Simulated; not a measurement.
SnSb: the change of pressure and energy less free atoms with volume scale

Periodic Kohn-Sham DFT of a crystal at fixed atoms, scaled to volume_scale times the given cell; pressure positive in compression, energy less spherical unpolarised free atoms, largest_vzz the field gradient of largest size among the nuclei. The results are calculated, by an electronic-structure code.

The cell before it is scaled or strained (space group Fm-3m, No. 225):
```
cell vectors (Å)
   0.0000     3.0650     3.0650
   3.0650     0.0000     3.0650
   3.0650     3.0650     0.0000
atoms (fractions of the cell vectors)
Sn  0.00000  0.00000  0.00000
Sb  0.50000  0.50000  0.50000
```

Settings of every row: method all-electron LAPW; functional LDA; relativity scalar; k mesh 9x9x9; filling fermi-dirac; smearing width 0.03 eV; basis error target 1 meV/atom; nucleus gaussian.

Atom start moment: 0 on all atoms.

Limits: no spin-orbit coupling on heavy atoms.

| row | volume scale | V (Å³/atom) | pressure (GPa) | energy less free atoms (eV/atom) |
| --- | --- | --- | --- | --- |
| 1 | 0.94 | 27.066 | 1.088 | -4.6585 |
| 2 | 0.96 | 27.642 | ? | ? |
| 3 | 0.98 | 28.217 | -1.385 | -4.6572 |
| 4 | 0.99 | 28.505 | -1.934 | -4.6542 |
| 5 | 1 | 28.793 | -2.454 | -4.6502 |
| 6 | 1.01 | 29.081 | -2.944 | -4.6454 |
| 7 | 1.02 | 29.369 | -3.405 | -4.6396 |
| 8 | 1.04 | 29.945 | -4.247 | -4.6259 |
| 9 | 1.06 | 30.521 | -4.989 | -4.6092 |

Question: what pressure and energy less free atoms should row 2 give?

Worked fit of pressure. Take u = (V_r/V)^(2/3) − 1 with V_r = 28.937 Å³ an atom, which is twice the finite (Eulerian) strain; such expansions in the strain, on which the Birch-Murnaghan equation of state is built, carry the rest volume and the bulk modulus. The shown rows have u = 0.04557, 0.01694, 0.01008, 0.00333, -0.0033, -0.00983, -0.02257, -0.03491. Least squares give pressure = −2.701 + 73.897 × u + 224.09 × u² − 461 × u³ GPa; a parabola predicts inner rows, each left out in turn, worse (root mean square 0.0074 against 0.0027 GPa). The rows lie off it by 0.000, 0.002, 0.000, -0.002, -0.002, 0.000, 0.002, -0.001. The pressure vanishes at u = 0.0334, or V = 27.55 Å³ an atom, and there the bulk modulus at fixed shape and fractions is B = −V dP/dV = (2/3)(1 + u) dP/du = 60.2 GPa. The withheld row has u = 0.03099, so the fit gives −2.701 + 73.897 × (0.03099) + 224.09 × (0.03099)² − 461 × (0.03099)³ = -0.209 GPa.

The calculation gave -0.204 GPa. The fit lies 0.005 GPa (2.5 % of the value, 0.082 % of the column's range) below it; its largest miss of a shown row is 0.002 GPa.

Worked fit of energy less free atoms. Take u = (V_r/V)^(2/3) − 1 with V_r = 28.937 Å³ an atom, which is twice the finite (Eulerian) strain; such expansions in the strain, on which the Birch-Murnaghan equation of state is built, carry the rest volume and the bulk modulus. The shown rows have u = 0.04557, 0.01694, 0.01008, 0.00333, -0.0033, -0.00983, -0.02257, -0.03491. Least squares give energy less free atoms = −4.64791 − 0.7294 × u + 10.898 × u² eV/atom; a straight line predicts inner rows, each left out in turn, worse (root mean square 0.0056 against 6e-05 eV/atom). The rows lie off it by 0.0000, -0.0001, 0.0000, 0.0000, 0.0000, 0.0001, 0.0000, 0.0000. Its lowest point lies at u = 0.0335, or V = 27.54 Å³ an atom, and the curvature there gives the bulk modulus at fixed shape and fractions, B = (4/9)(1 + u)² E″(u)/V = 60.2 GPa. The withheld row has u = 0.03099, so the fit gives −4.64791 − 0.7294 × (0.03099) + 10.898 × (0.03099)² = -4.6600 eV/atom.

The calculation gave -4.6601 eV/atom. The fit lies 0.0001 eV/atom (0.2 % of the column's range) above it, one unit of the last digit.

Time and hardware: 9 timed runs behind this (inputs of 2 atoms) took 13 to 16 s of wall time each (median 14 s), on one thread of Arm Neoverse V2 or Intel Xeon Platinum 8488C (Sapphire Rapids). Launch command: `dft run input.yaml --threads 1 --pin off --max-ram 3072MiB --backend cpu --events-out ev --progress --plain --runs-dir out`. The hosts were shared with other jobs. The program was a development build.
